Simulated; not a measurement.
The system is ZrTiN2.

```
Zr Ti N
1.0
     3.15874    0.00000    0.00000
     0.00000    3.15874    0.00000
     0.00000    0.00000    4.45966
Zr Ti N
1 1 2
Direct
  0.00000 0.00000 0.00000
  0.50000 0.50000 0.50000
  0.50000 0.50000 0.00000
  0.00000 0.00000 0.50000
```

The cell comes from a database or a generator and needn't be the stable form of this composition.

Base run:

| Item | Value |
| --- | --- |
| Program | unnamed code |
| Functional | PBEsol |
| Potentials or basis | built-in PAW |
| Cutoff | 420 eV (not typed: the program's choice for these potentials) |
| k mesh | 8 × 8 × 6 |
| Occupations | fermi-dirac, width 0.05 eV |
| Spin | no spin polarisation |

Its results: band gap on the k mesh none (metal or under the smearing width); pressure -9.9 GPa.

Question: The run is repeated on the same cell with these changes: hubbard terms from none to Ti d U = 3 eV, Zr d U = 3 eV; hubbard projectors from none to ortho-atomic (the default). What comes out?

Answer: Band gap on the k mesh none (metal or under the smearing width); pressure -6.1 GPa.

Caveats: the PAW data sets come from PBE, with cores solved anew for the run's functional, which leaves a small shift of forces and pressure; the density of states is complete only up to the lowest level of the last band computed; U without spin polarisation on a metal has little footing (some runs).

Time and hardware: of two timed runs behind this (inputs of 4 atoms), the shorter needed 1.8 s of wall time and the longer 3 s, on 2 threads of AMD EPYC 9R45 (Zen 5). Launch command: `dft run input.yaml --threads 2 --pin off --max-ram 5632MiB --backend cpu --events-out ev --progress --plain --runs-dir out`. The hosts were shared with other jobs. The program was a development build.
